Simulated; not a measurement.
HfW2:

```
W Hf
1.0
     0.00000    2.37353    6.90096
     1.61820    0.00000    6.90096
     1.61820    2.37353    0.00000
W Hf
2 1
Direct
  0.67328 0.67328 0.32672
  0.32672 0.32672 0.67328
  0.00000 0.00000 0.00000
```

The cell comes from a database or a generator and needn't be the stable form of this composition.

| Item | Value |
| --- | --- |
| Program | unnamed code |
| Task | single point |
| Functional | PBE |
| Potentials or basis | built-in PAW |
| Cutoff | 420 eV (not typed: the program's choice for these potentials) |
| k mesh | 10 × 10 × 10 |
| Occupations | fermi-dirac, width 0.05 eV |
| Spin | no spin polarisation |

On this cell: pressure -0.2 GPa; largest force 0.093 eV/Å; band gap on the k mesh none (metal or under the smearing width).

The same run follows on a disturbed copy (atoms moved at random, drawn with an rms of 0.05 Å):

```
CELL_PARAMETERS angstrom
0.00000 2.37353 6.90096
1.61820 0.00000 6.90096
1.61820 2.37353 0.00000
ATOMIC_POSITIONS crystal
W 0.67848 0.67771 0.31521
W 0.33564 0.31881 0.66952
Hf 0.98473 0.01606 0.00405
```

**Question.** What changes?

**Answer.** The energy (extrapolated to zero smearing) moves by +9.2 meV/atom; pressure 1.2 GPa; largest force 0.696 eV/Å; band gap on the k mesh none (metal or under the smearing width).

Forces in eV/Å, atoms in the order of the input:
```
W    0.072  0.124 -0.681
W    0.194 -0.206  0.393
Hf  -0.266  0.081  0.288
```

Stress tensor (GPa, compression positive):
```
 1.81  0.05 -0.01
 0.05  0.51 -0.49
-0.01 -0.49  1.39
```

Run times: of two timed runs behind this (PBE single point; inputs of 3 atoms), the shorter took 19 s of wall time and the longer 63 s, on 2 threads of Intel Xeon at 2.5 GHz (Skylake/Cascade Lake). Launch command: `dft run input.yaml --threads 2 --pin off --max-ram 5120MiB --backend cpu --events-out ev --progress --plain --runs-dir out`. The hosts were shared, so the times are rough. The program was a development build.
